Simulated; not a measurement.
## A family in space group Fm-3m

Level of theory: DFT, PBEsol, all-electron LAPW, scalar-relativistic.

All cells have space group Fm-3m and are held fixed (conventional cell and sites). Prototypes and MP cells are computed structures that needn't be known or stable phases of these compounds. Gaps are the smallest over the k mesh and a high-symmetry path; Bader charges come from PAW runs of the same cells. Semilocal functionals give too small gaps and can close them; gaps under 0.4 eV may also close off the mesh.

Spin–orbit coupling is left out, though it moves levels of the heavy atoms by tenths of an eV or more.

NaH: a = 4.77 Å, b = 4.77 Å, c = 4.77 Å; Na 4a (0.000 0.000 0.000), H 4b (0.500 0.000 0.000); 11×11×11 mesh, smearing 0.02 eV, MP-relaxed cell mp-23870
CsH: a = 6.38 Å, b = 6.38 Å, c = 6.38 Å; Cs 4a (0.000 0.000 0.000), H 4b (0.500 0.000 0.000); 8×8×8 mesh, smearing 0.03 eV, COD 9008622, reported
RbH: a = 6.04 Å, b = 6.04 Å, c = 6.04 Å; Rb 4a (0.000 0.000 0.000), H 4b (0.500 0.000 0.000); 9×9×9 mesh, smearing 0.01 eV, COD 9008709, reported

| compound | P (GPa) | gap (eV) | Bader charges (e) |
| --- | --- | --- | --- |
| NaH | 0.3 | 3.62 | Na +0.80, H -0.80 |
| CsH | -0.5 | 2.15 | Cs +0.73, H -0.73 |

Question: Predict the row of RbH (no spin polarisation).

Answer: P (GPa): -0.6, gap (eV): 2.73, Bader charges (e): Rb +0.74, H -0.74.

Timing: 6 timed runs behind this (inputs of 2 atoms) took 3.6 to 9.8 s of wall time each (median 8.2 s), on one thread of Arm Neoverse V1 or Arm Neoverse V2 (where recorded). Launch command of the longest: `dft run input.yaml --threads 1 --pin off --max-ram 3072MiB --backend cpu --events-out ev --progress --plain --runs-dir out`. Some hosts were shared, so the times are rough. The program was a development build.
